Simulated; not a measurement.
# ZrO2: band structure with PBEsol

**Measured values to compare with.**

From “The Role of Oxygen Vacancies in Phase Transition and the Optical Absorption Properties within Nanocrystalline ZrO2”, 2024, pmc:11173411, for a bulk crystal of ZrO2: band gap 5.83 eV (direct).

The system is ZrO2.

```
Zr O
1.0
     5.14870    0.00000    0.00000
     0.00000    5.20230    0.00000
    -0.84776    0.00000    5.25516
Zr O
4 8
Direct
  0.27620 0.46030 0.70900
  0.72380 0.96030 0.79100
  0.72380 0.53970 0.29100
  0.27620 0.03970 0.20900
  0.06940 0.16850 0.84630
  0.93060 0.66850 0.65370
  0.93060 0.83150 0.15370
  0.06940 0.33150 0.34630
  0.44900 0.74410 0.97920
  0.55100 0.24410 0.52080
  0.55100 0.25590 0.02080
  0.44900 0.75590 0.47920
```

| Item | Value |
| --- | --- |
| Program | unnamed code |
| Task | band structure |
| Functional | PBEsol |
| Potentials or basis | built-in PAW |
| Cutoff | 420 eV (not typed: the program's choice for these potentials) |
| k mesh | 5 × 5 × 5 |
| Occupations | fermi-dirac, width 0.05 eV |
| Spin | no spin polarisation |
| Path | [["G", "Y", "H", "C", "E", "M1", "A", "X", "H1"], ["M", "D", "Z"], ["Y", "D"]] |
| Points for each segment of the path | 10 |

The pressure is -1.8 GPa. The largest force is 0.155 eV/Å, the band gap on the k mesh is 3.62 eV, indirect (least direct gap 3.67 eV) and the band gap along the path is 3.60 eV, indirect (least direct gap 3.65 eV).

Forces in eV/Å, atoms in the order of the input:
```
Zr   0.009 -0.149  0.041
Zr  -0.009 -0.149 -0.041
Zr  -0.009  0.149 -0.041
Zr   0.009  0.149  0.041
O   -0.038 -0.007 -0.018
O    0.038 -0.007  0.018
O    0.038  0.007  0.018
O   -0.038  0.007 -0.018
O    0.036 -0.101 -0.028
O   -0.036 -0.101  0.028
O   -0.036  0.101  0.028
O    0.036  0.101 -0.028
```

Stress tensor (GPa, compression positive):
```
-1.93  0.00 -0.71
 0.00 -1.39  0.00
-0.71  0.00 -2.07
```

Levels at the corners of the path, in eV from the valence-band top:
```
point  band 45  band 46  band 47  band 48  band 49  band 50  band 51  band 52
    Γ    -0.60    -0.50    -0.21     0.00     3.97     4.33     4.60     4.88
    Y    -0.76    -0.76    -0.47    -0.47     4.21     4.21     4.50     4.50
    H    -1.01    -0.73    -0.63    -0.34     3.73     3.89     4.79     4.85
    C    -0.94    -0.94    -0.48    -0.48     3.80     3.80     4.85     4.85
    E    -1.01    -1.01    -0.70    -0.70     4.03     4.03     4.57     4.57
   M1    -1.00    -1.00    -0.68    -0.68     4.05     4.05     4.60     4.60
    A    -0.93    -0.93    -0.57    -0.57     4.24     4.24     4.57     4.57
    X    -0.72    -0.56    -0.42    -0.07     3.60     4.49     4.53     4.71
   H1    -1.01    -0.73    -0.63    -0.34     3.73     3.89     4.79     4.85
    M    -1.00    -1.00    -0.68    -0.68     4.05     4.05     4.60     4.60
    D    -0.89    -0.89    -0.65    -0.65     4.31     4.31     4.47     4.47
    Z    -0.83    -0.83    -0.43    -0.43     4.46     4.46     4.85     4.85
    Y    -0.76    -0.76    -0.47    -0.47     4.21     4.21     4.50     4.50
    D    -0.89    -0.89    -0.65    -0.65     4.31     4.31     4.47     4.47
```

It took 21 s on 4 threads of Intel(R) Xeon(R) Processor @ 2.70GHz (shared host), peak memory 1 GiB.

Against the measured gap of ZrO2, 5.83 eV (direct; quoted in “The Role of Oxygen Vacancies in Phase Transition and the Optical Absorption Properties within Nanocrystalline ZrO2”, 2024, pmc:11173411), the calculated 3.60 eV is off by -2.23 eV. Spin-orbit coupling on Zr is left out. The value is that of PBEsol, without temperature or zero-point motion. Semilocal functionals fall short of measured gaps as a rule.

Caveat: the pressure holds a Pulay correction of +0.7 GPa for the finite cutoff; the PAW data sets come from PBE, with cores solved anew for the run's functional, which leaves a small shift of forces and pressure.
